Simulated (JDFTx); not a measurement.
**ScAl under changes of volume**

One of the cells (19.142 Å³/atom); the others are scaled copies at fixed shape and fractional positions:

```xyz
2
Lattice="3.3703 0.0000 0.0000 0.0000 3.3703 0.0000 0.0000 0.0000 3.3703" Properties=species:S:1:pos:R:3 pbc="T T T"
Sc    1.6852    1.6852    1.6852
Al    0.0000    0.0000    0.0000
```

The cell comes from a database or a generator and needn't be the stable form of this composition.

- Program: JDFTx 1.7.0 (patched build)
- Functional: PBE
- Potentials or basis: PseudoDojo-SR-PBE-0.5-standard
- Cutoff: 1061 eV
- Density cutoff: 8490 eV
- k mesh: 8 × 8 × 8
- Occupations: fermi-dirac, width 0.05 eV
- Spin: no spin polarisation

```csv
volume (Å³/atom),energy over the lowest point (meV/atom),pressure (GPa)
17.994,22.40,6.0
18.377,10.44,4.0
18.759,3.12,2.2
19.142,0.00,0.5
19.525,?,?
19.908,4.77,-2.4
20.291,11.95,-3.6
```

Question: What does the run at 19.525 Å³/atom give?

Answer: Energy over the lowest point 0.67 meV/atom; pressure -1.0 GPa.

Worked out: A Birch-Murnaghan fit of order 3 (a polynomial in V^(-2/3)) to the other rows has its minimum at 19.26 Å³/atom with B0 = V·E''(V) = 77 GPa and B' = 4.1. It gives 0.67 meV/atom at 19.525 Å³/atom, against the run's 0.67, and -dE/dV = -1.0 GPa, against -1.0.

Energies are extrapolated to zero smearing.

Time and hardware: 7 timed runs behind this (PBE equation of state; inputs of 2 atoms) took 56 to 72 s of wall time each (median 62 s), on one thread of Arm Neoverse V1. Launch command: `jdftx -c 1 -i ScAl.in -o ScAl.out`. The hosts were shared with other jobs.
